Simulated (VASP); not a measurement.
BPO4:

```
P O B
1.0
    -2.16600    2.16600    3.32000
     2.16600   -2.16600    3.32000
     2.16600    2.16600   -3.32000
P O B
1 4 1
Direct
  0.00000 0.00000 0.00000
  0.00700 0.60900 0.87800
  0.87100 0.99300 0.60200
  0.73100 0.12900 0.12200
  0.39100 0.26900 0.39800
  0.75000 0.25000 0.50000
```

* Program: VASP 6.6.1
* Task: relaxation of cell and atoms
* Functional: PBE
* Potentials or basis: VASP PAW PBE potentials, release 64 (P, O, B)
* Cutoff: 600 eV
* k mesh: 9 × 9 × 9
* Occupations: fermi-dirac, width 0.05 eV
* Spin: no spin polarisation

At the start: pressure 7.4 GPa; volume 10.38 Å³/atom.

Task: Where does the relaxation end?

Result: Over 23 steps the energy falls by 20.6 meV/atom and the volume is 10.97 Å³/atom (+5.7 %); space group I-4 (No. 82, to 0.05 Å).

Step by step:
| step | energy change (eV) | largest force (eV/Å) | pressure (GPa) | volume (Å³) |
| --- | --- | --- | --- | --- |
| 1 | 0.0000 | 1.4309 | 7.39 | 62.30 |
| 2 | 0.1596 | 2.5061 | -4.12 | 66.73 |
| 3 | -0.1056 | 0.3397 | 2.04 | 63.91 |
| 4 | -0.1057 | 0.3168 | 2.16 | 63.87 |
| 5 | -0.1015 | 0.5065 | -2.96 | 65.29 |
| 6 | -0.1127 | 0.1799 | -0.22 | 64.49 |
| 7 | -0.1167 | 0.1153 | 0.00 | 64.61 |
| 8 | -0.1189 | 0.0689 | 0.23 | 64.76 |
| 9 | -0.1190 | 0.0717 | 0.27 | 64.78 |
| 10 | -0.1201 | 0.0800 | 0.16 | 64.99 |
| 11 | -0.1205 | 0.1370 | 0.09 | 65.17 |
| 12 | -0.1211 | 0.1116 | 0.05 | 65.24 |
| 13 | -0.1221 | 0.0478 | -0.17 | 65.46 |
| 14 | -0.1222 | 0.1507 | -0.58 | 65.91 |
| 15 | -0.1225 | 0.0822 | -0.42 | 65.71 |
| 16 | -0.1230 | 0.0548 | -0.22 | 65.79 |
| 17 | -0.1231 | 0.0404 | -0.07 | 65.84 |
| 18 | -0.1231 | 0.0366 | 0.01 | 65.87 |
| 19 | -0.1232 | 0.0137 | 0.01 | 65.87 |
| 20 | -0.1232 | 0.0200 | 0.01 | 65.86 |
| 21 | -0.1232 | 0.0138 | -0.02 | 65.87 |
| 22 | -0.1233 | 0.0097 | -0.10 | 65.87 |
| 23 | -0.1233 | 0.0044 | 0.01 | 65.83 |

Final structure:
```
P O B
1.0
    -2.21463    2.21463    3.35555
     2.21463   -2.21463    3.35555
     2.21463    2.21463   -3.35555
P O B
1 4 1
Direct
  0.00000 0.00000 0.00000
  0.00538 0.61459 0.87361
  0.86823 0.99462 0.60920
  0.74098 0.13177 0.12639
  0.38541 0.25902 0.39080
  0.75000 0.25000 0.50000
```

Cost: the PBE cell relaxation behind this (6 atoms in its input) took 13 min of wall time on one MPI rank of Intel Xeon 6975P-C (Granite Rapids). Launch command: `mpirun -np 1 vasp_std > vasp.out`. The host was shared, so the time is rough.
